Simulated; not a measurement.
A 2-atom cell of RbAu (Pm-3m) from a materials database, relaxed with r2SCAN, was run under altered settings. All numbers are computed, without spin polarisation but where a row says otherwise.

```
Rb Au
1.0
     4.09970    0.00000    0.00000
     0.00000    4.09970    0.00000
     0.00000    0.00000    4.09970
Rb Au
1 1
Direct
  0.50000 0.50000 0.50000
  0.00000 0.00000 0.00000
```

The base run's other keys:
```yaml
kpoints:
  mp_grid: { grid: [4, 4, 4] }
hamiltonian:
  xc: r2scan
scf:
  occupations: { method: fixed }
  n_extra_bands: 4
```

It takes 6 iterations with 1743 plane waves at 500 eV and 10 k points, and leaves a mean stress of +0.16 GPa. The gap over this mesh is 0.530 eV. It ran on 4 threads of Arm Neoverse V2, with other jobs on the host.

Outcomes, with energy and stress as changes against the base:
```tsv
setting	outcome	ΔF (meV/atom)	Δ mean stress (GPa)	gap on the mesh (eV)	iterations	wall time
basis.ecutwfc: 500	converged	0.0	0.00	0.530	6	0.85 s
scf.convergence.dr2_threshold: 1e-12	converged	0.0	0.00	0.530	10	0.98 s
basis.ecutwfc: 250	converged, warned	+657	-0.15	0.525	7	0.58 s
scf.occupations: fermi_dirac 0.001	converged	0.0	0.00	0.530	7	0.88 s
scf.occupations: methfessel_paxton 0.001	converged	0.0	0.00	0.530	7	0.89 s
basis.ecutrho_ratio: 8	converged	0.0	0.00	0.530	6	1.3 s
scf.mixing.beta: 1.0	converged	0.0	0.00	0.530	7	0.89 s
scf.eigensolver.kind: dense	cut off	–	–	–	5	66 s
scf.mixing.ndim: 30	converged	0.0	0.00	0.530	6	0.82 s
scf.n_extra_bands: 1	converged	0.0	0.00	0.530	7	0.84 s
crystal.symmetry.detect: false	converged	0.0	0.00	0.530	6	2.7 s
scf.mixing.beta: 5.0	refused	–	–	–	–	0.02 s
scf.n_bands: 12	refused	–	–	–	–	0.02 s
```
A dash marks a value that wasn't obtained or can't be compared. «Cut off» means the job's short time limit, which needn't be the setting's fault. Stress is positive in compression. The base took 0.98 s.

- basis.ecutwfc: 250. 619 plane waves in place of 1743. The free energy moves by +657 meV an atom, the mean stress by -0.15 GPa and the gap on the mesh by -0.005 eV (to 0.525). The basis is too small: these are errors of the cutoff. Warned: cutoff below recommended.
- scf.eigensolver.kind: dense. It was cut off at its time limit, after 5 iterations (the base needs 6).
- scf.mixing.beta: 5.0. The program doesn't start. Error: invalid value for `scf.mixing.beta`: must be finite and in (0, 1]; got 5
- scf.n_bands: 12. The program doesn't start. Error: YAML parse error: line 16 column 3: unknown field `n_bands`, expected one of max_iter, algorithm, n_extra_bands, self_checks, convergence, lower_state_search, omitted_lower_state_checks, lower_solution_reach, mixing, occupations, eigensolver, initial_density, exx

Within 1 meV an atom, 0.1 GPa and 0.005 eV of the base stay: basis.ecutwfc: 500; scf.convergence.dr2_threshold: 1e-12; scf.occupations: fermi_dirac 0.001; scf.occupations: methfessel_paxton 0.001; basis.ecutrho_ratio: 8; scf.mixing.beta: 1.0; scf.mixing.ndim: 30; scf.n_extra_bands: 1; crystal.symmetry.detect: false.

Spin-orbit coupling is left out, which matters wherever the heavy atoms make up the band edges.
